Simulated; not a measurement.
## HgS under changes of volume

One of the cells (25.047 Å³/atom); the others are scaled copies at fixed shape and fractional positions:

```
CELL_PARAMETERS angstrom
0.00000 2.92585 2.92585
2.92585 0.00000 2.92585
2.92585 2.92585 0.00000
ATOMIC_POSITIONS crystal
Hg 0.00000 0.00000 0.00000
S 0.75000 0.75000 0.75000
```

Measurements of this composition are mostly on another form, of space group No. 152.

| Property | Result |
| --- | --- |
| Program | unnamed code |
| Functional | r2SCAN |
| Potentials or basis | all-electron LAPW, scalar-relativistic |
| Cutoff | 249 eV (chosen from the basis error) |
| Basis error allowed | 0.001 eV/atom |
| k mesh | 8 × 8 × 8 |
| Occupations | fermi-dirac, width 0.05 eV |
| Spin | no spin polarisation |

| volume (Å³/atom) | energy over the lowest point (meV/atom) | pressure (GPa) |
| --- | --- | --- |
| 23.544 | 53.34 | 7.5 |
| 24.045 | 32.75 | 5.7 |
| 24.546 | ? | ? |
| 25.047 | 7.53 | 2.5 |
| 25.548 | 1.80 | 1.2 |
| 26.049 | 0.00 | 0.0 |
| 26.550 | 1.73 | -1.1 |

**Question.** What does the run at 24.546 Å³/atom give?

**Answer.** Energy over the lowest point 17.69 meV/atom; pressure 4.0 GPa.

Worked out: A Birch-Murnaghan fit of order 3 (a polynomial in V^(-2/3)) to the other rows has its minimum at 26.04 Å³/atom with B0 = V·E''(V) = 59 GPa and B' = 4.8. It gives 17.68 meV/atom at 24.546 Å³/atom, against the run's 17.69, and -dE/dV = 4.0 GPa, against 4.0.

Energies are extrapolated to zero smearing.

The runs don't all hold the same shells in valence.

Run times: 7 timed runs behind this (r2SCAN single point; inputs of 2 atoms) needed 19 to 26 s of wall time each (median 22 s), on one thread of Arm Neoverse V2. Launch command: `dft run input.yaml --threads 1 --pin off --max-ram 3072MiB --backend cpu --events-out ev --progress --plain --runs-dir out`. The hosts were shared, and the program was a development build.
